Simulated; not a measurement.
A relaxation computed with an electronic-structure code, from input to last step.

```yaml
crystal:
  lattice:
    - [-1.8526383439, 1.8526383439, 4.3597906196]
    - [1.8526383439, -1.8526383439, 4.3597906196]
    - [1.8526383439, 1.8526383439, -4.3597906196]
  atoms:
    - { symbol: Li, position: [0.75, 0.25, 0.5] }
    - { symbol: Li, position: [0.25, 0.75, 0.5] }
    - { symbol: C, position: [0.0, 0.0, 0.0] }
    - { symbol: "N", position: [0.1417938994, 0.1417938994, 0.0] }
    - { symbol: "N", position: [0.8582061006, 0.8582061006, 0.0] }
basis:
  ecutwfc: 420
kpoints:
  mp_grid: { grid: [10, 10, 10] }
hamiltonian:
  xc: pbe
  dispersion: d3bj
scf:
  occupations: { method: gaussian, width: 0.02 }
output:
  forces: true
  stress: true
  eigenvalues: true
relax:
  adjacent_minimum: "off"
  f_tol: 0.005
  max_steps: 50
  cell: { stress_tol: 0.05 }
```

```bash
dft run input.yaml --threads 1 --pin off --max-ram 2560MiB --backend cpu --events-out ev --progress --plain --runs-dir out
```

Theory: DFT PBE+D3(BJ), scalar-relativistic, plane waves, PAW.

Of 6 frames 5 are shown, positions in Å and forces in eV/Å; the SCF threshold varies from step to step. Steps run on the plane waves of an earlier cell, with a Pulay correction in the pressure. The basis is chosen afresh for the last frame, the zero of the energies, and at times for earlier ones too; energy and pressure step there, also at an unchanged geometry.

```xyz
5
Lattice="-1.8526 1.8526 4.3598 1.8526 -1.8526 4.3598 1.8526 1.8526 -4.3598" Properties=species:S:1:pos:R:3:forces:R:3 pbc="T T T" step=1 free_energy_over_end_meV_per_atom=1.85 pressure_GPa=-0.58
Li    0.0000    1.8526    2.1799    0.0000    0.0000    0.0000
Li    1.8526    0.0000    2.1799    0.0000    0.0000    0.0000
C     0.0000    0.0000    0.0000    0.0000    0.0000    0.0000
N     0.0000    0.0000    1.2364    0.0000    0.0000   -0.0012
N     0.0000    0.0000    7.4832    0.0000    0.0000    0.0012
5
Lattice="-1.8390 1.8390 4.3918 1.8390 -1.8390 4.3918 1.8390 1.8390 -4.3918" Properties=species:S:1:pos:R:3:forces:R:3 pbc="T T T" step=2 free_energy_over_end_meV_per_atom=0.42 pressure_GPa=-0.45
Li    0.0000    1.8390    2.1959    0.0000    0.0000    0.0000
Li    1.8390    0.0000    2.1959    0.0000    0.0000    0.0000
C     0.0000    0.0000    0.0000    0.0000    0.0000    0.0000
N     0.0000    0.0000    1.2364    0.0000    0.0000   -0.0171
N     0.0000    0.0000    7.5472    0.0000    0.0000    0.0171
5
Lattice="-1.8205 1.8205 4.4233 1.8205 -1.8205 4.4233 1.8205 1.8205 -4.4233" Properties=species:S:1:pos:R:3:forces:R:3 pbc="T T T" step=3 free_energy_over_end_meV_per_atom=-0.58 pressure_GPa=-0.01
Li    0.0000    1.8205    2.2117    0.0000    0.0000    0.0000
Li    1.8205    0.0000    2.2117    0.0000    0.0000    0.0000
C     0.0000    0.0000    0.0000    0.0000    0.0000    0.0000
N     0.0000    0.0000    1.2358    0.0000    0.0000    0.0007
N     0.0000    0.0000    7.6109    0.0000    0.0000   -0.0007
5
Lattice="-1.8205 1.8205 4.4233 1.8205 -1.8205 4.4233 1.8205 1.8205 -4.4233" Properties=species:S:1:pos:R:3:forces:R:3 pbc="T T T" step=4 free_energy_over_end_meV_per_atom=0.01 pressure_GPa=-0.09
Li    0.0000    1.8205    2.2117    0.0000    0.0000    0.0000
Li    1.8205    0.0000    2.2117    0.0000    0.0000    0.0000
C     0.0000    0.0000    0.0000    0.0000    0.0000    0.0000
N     0.0000    0.0000    1.2358    0.0000    0.0000   -0.0003
N     0.0000    0.0000    7.6109    0.0000    0.0000    0.0003
5
Lattice="-1.8177 1.8177 4.4264 1.8177 -1.8177 4.4264 1.8177 1.8177 -4.4264" Properties=species:S:1:pos:R:3:forces:R:3 pbc="T T T" step=6 free_energy_over_end_meV_per_atom=0.00 pressure_GPa=0.00
Li    0.0000    1.8177    2.2132    0.0000    0.0000    0.0000
Li    1.8177    0.0000    2.2132    0.0000    0.0000    0.0000
C     0.0000    0.0000    0.0000    0.0000    0.0000    0.0000
N     0.0000    0.0000    1.2357    0.0000    0.0000   -0.0003
N     0.0000    0.0000    7.6172    0.0000    0.0000    0.0003
```

The run took 37 s on 1 thread of Arm Neoverse V1 (shared host), peak memory 0.4 GiB.

An atom lies near a switch of its D3 coefficient C6 between reference coordination numbers, so the dispersion energy changes steeply there and can make or shift the minimum.